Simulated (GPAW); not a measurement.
**CdS (Hawleyite): equation of state with r2SCAN+D4**

CdS (Hawleyite):

```
Cd S
1.0
     0.00000    2.91650    2.91650
     2.91650    0.00000    2.91650
     2.91650    2.91650    0.00000
Cd S
1 1
Direct
  0.00000 0.00000 0.00000
  0.75000 0.75000 0.75000
```

```
Program             : GPAW 26.7.0
Task                : equation of state
Functional          : r2SCAN
Dispersion          : D4
Potentials or basis : GPAW PAW data sets (gpaw-data 1.2.1)
Cutoff              : 600 eV
Basis               : pw
k mesh              : 6 × 6 × 6
Occupations         : fermi-dirac, width 0.05 eV
Spin                : no spin polarisation
```

```json
{
  "Equilibrium volume": "25.08 Å³/atom (rough: see the caveat)",
  "Bulk modulus": "63 GPa (rough)"
}
```

Energy against volume, from the lowest point:
| volume (Å³/atom) | energy (meV/atom) |
| --- | --- |
| 23.319 | 27.20 |
| 23.815 | 13.30 |
| 24.312 | 4.45 |
| 24.808 | 0.16 |
| 25.304 | 0.00 |
| 25.800 | 3.48 |
| 26.296 | 10.24 |

It took 3.4 min on 1 thread of AMD EPYC 7B13 (Zen 3), on a shared host, peak memory 0.69 GiB.

Caveat: the PAW data sets were made with another functional, which shifts forces and pressure a little.
